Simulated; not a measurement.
CuCl2:

```xyz
3
Lattice="-2.2549 2.2549 6.8599 2.2549 -2.2549 6.8599 2.2549 2.2549 -6.8599" Properties=species:S:1:pos:R:3 pbc="T T T"
Cu    0.0000    0.0000    0.0000
Cl    2.2549    0.0000    0.0000
Cl    0.0000    2.2549    0.0000
```

Measurements of this composition are mostly on another form, of space group No. 12.

- Program: an electronic-structure code
- Task: relaxation of cell and atoms
- Functional: PBEsol
- Potentials or basis: built-in PAW
- Cutoff: 420 eV (not typed: the program's choice for these potentials)
- k mesh: 8 × 8 × 8
- Occupations: fermi-dirac, width 0.05 eV
- Spin: no spin polarisation
- Hubbard terms: Cu d U = 2 eV

At the start: volume 46.50 Å³/atom.

Where does the relaxation end?

It ends after 8 steps and the volume is 40.94 Å³/atom (-12.0 %); space group I4/mmm (No. 139, to 0.05 Å).

Step by step:
| step | energy change (eV) | largest force (eV/Å) | volume (Å³) |
| --- | --- | --- | --- |
| 1 | 0.0000 | 0.0000 | 139.51 |
| 2 | -0.0095 | 0.0000 | 137.88 |
| 3 | -0.0131 | 0.0000 | 135.98 |
| 4 | -0.0131 | 0.0000 | 136.08 |
| 5 | -0.0131 | 0.0000 | 136.04 |
| 6 | -0.0140 | 0.0000 | 129.47 |
| 7 | -0.0152 | 0.0000 | 122.82 |
| 8 | -0.0139 | 0.0000 | 122.82 |

Final structure:
```
Cu Cl
1.0
    -2.22876    2.22876    6.18144
     2.22876   -2.22876    6.18144
     2.22876    2.22876   -6.18144
Cu Cl
1 2
Direct
  0.00000 0.00000 0.00000
  0.00000 0.50000 0.50000
  0.50000 0.00000 0.50000
```

Caveat: the plane-wave basis is chosen anew once the cell has moved, so the energies of steps on either side of that aren't comparable; an odd number of electrons without spin polarisation forces a metal; a magnetic or distorted state may lie lower; the run has no spin polarisation; U without spin polarisation on a metal has little footing; the PAW data sets come from PBE, with cores solved anew for the run's functional, which leaves a small shift of forces and pressure.

Timing: the PBEsol+U cell relaxation behind this (3 atoms in its input) needed 99 s (wall time) on 2 threads of Intel Xeon at 2.5 GHz (Skylake/Cascade Lake), with a peak memory of 0.61 GiB. The command was `dft run input.yaml --threads 2 --pin off --max-ram 5632MiB --backend cpu --events-out ev --progress --plain --runs-dir out`. The host was shared, and the program was a development build.
